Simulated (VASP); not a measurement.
Crystal: VIr3.

```
V Ir
1.0
     3.81200    0.00000    0.00000
     0.00000    3.81200    0.00000
     0.00000    0.00000    3.81200
V Ir
1 3
Cartesian
  0.0000 0.0000 0.0000
  0.0000 1.9060 1.9060
  1.9060 0.0000 1.9060
  1.9060 1.9060 0.0000
```

- Program: VASP 6.6.1
- Task: relaxation of cell and atoms
- Functional: PBE
- Potentials or basis: VASP PAW PBE potentials, release 64 (V_sv, Ir)
- Cutoff: 600 eV
- k mesh: 4 × 4 × 4
- Occupations: gaussian, width 0.1 eV
- Spin: no spin polarisation

At the start: pressure 6.2 GPa; volume 13.85 Å³/atom.

Task: How do energy, volume and symmetry change on relaxing?

Result: Over 3 steps the energy falls by 4.7 meV/atom and the volume is 14.11 Å³/atom (+1.9 %); space group Pm-3m (No. 221, to 0.05 Å).

The path:
```tsv
step	energy change (eV)	largest force (eV/Å)	pressure (GPa)	volume (Å³)
1	0.0000	0.0000	6.16	55.39
2	0.1613	0.0000	-16.20	59.77
3	-0.0190	0.0000	-0.12	56.43
```

Final structure:
```cif
data_structure
_symmetry_space_group_name_H-M 'P 1'
_symmetry_Int_Tables_number 1
_cell_length_a 3.8357
_cell_length_b 3.8357
_cell_length_c 3.8357
_cell_angle_alpha 90.000
_cell_angle_beta 90.000
_cell_angle_gamma 90.000
_cell_volume 56.43
loop_
_atom_site_label
_atom_site_type_symbol
_atom_site_fract_x
_atom_site_fract_y
_atom_site_fract_z
_atom_site_occupancy
V1 V 0.00000 0.00000 0.00000 1
Ir1 Ir 0.00000 0.50000 0.50000 1
Ir2 Ir 0.50000 0.00000 0.50000 1
Ir3 Ir 0.50000 0.50000 0.00000 1
```

Caveat: the k mesh is coarse (spacing up to 0.41 Å⁻¹), so the values aren't converged.

The PBE cell relaxation behind this (4 atoms in its input) took 30 s of wall time on one MPI rank of Intel Xeon 6975P-C (Granite Rapids). The command was `mpirun -np 1 vasp_std > vasp.out`. The host was shared with other jobs, which can slow a run.
